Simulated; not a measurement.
YbS:

```
Yb S
1.0
     0.00000    2.83850    2.83850
     2.83850    0.00000    2.83850
     2.83850    2.83850    0.00000
Yb S
1 1
Direct
  0.50000 0.50000 0.50000
  0.00000 0.00000 0.00000
```

* Program: an electronic-structure code
* Task: relaxation of cell and atoms
* Functional: PBE
* Potentials or basis: built-in PAW
* Cutoff: 420 eV (not typed: the program's choice for these potentials)
* k mesh: 8 × 8 × 8
* Occupations: fermi-dirac, width 0.05 eV
* Spin: collinear spin, ferromagnetic start
* Starting moments: [1.0, 0.0] μB

At the start: volume 22.87 Å³/atom.

Problem. How do energy, volume and symmetry change on relaxing?

Solution. It ends after 5 steps and the volume is 21.75 Å³/atom (-4.9 %); space group Fm-3m (No. 225, to 0.05 Å); moment 0.00 μB per cell.

Step by step:
```
step  energy change (eV)  largest force (eV/Å)  volume (Å³)
   1              0.0000                0.0000        45.74
   2             -0.0163                0.0000        42.50
   3             -0.0206                0.0000        43.59
   4             -0.0207                0.0000        43.51
   5             -0.0202                0.0000        43.51
```

Final structure:
```
Yb S
1.0
     0.00000    2.79153    2.79153
     2.79153    0.00000    2.79153
     2.79153    2.79153    0.00000
Yb S
1 1
Direct
  0.50000 0.50000 0.50000
  0.00000 0.00000 0.00000
```

Caveat: the plane-wave basis is chosen anew once the cell has moved, so the energies of steps on either side of that aren't comparable; without U or exact exchange the f levels are misplaced, which can shift volumes; the starting moments weren't kept.

The PBE cell relaxation behind this (2 atoms in its input) took 11 s of wall time on 2 threads of Intel Xeon Platinum 8488C (Sapphire Rapids), with a peak memory of 0.4 GiB. Launch command: `dft run input.yaml --threads 2 --pin off --max-ram 5632MiB --backend cpu --events-out ev --progress --plain --runs-dir out`. The host was shared, so the time is rough. The program was a development build.
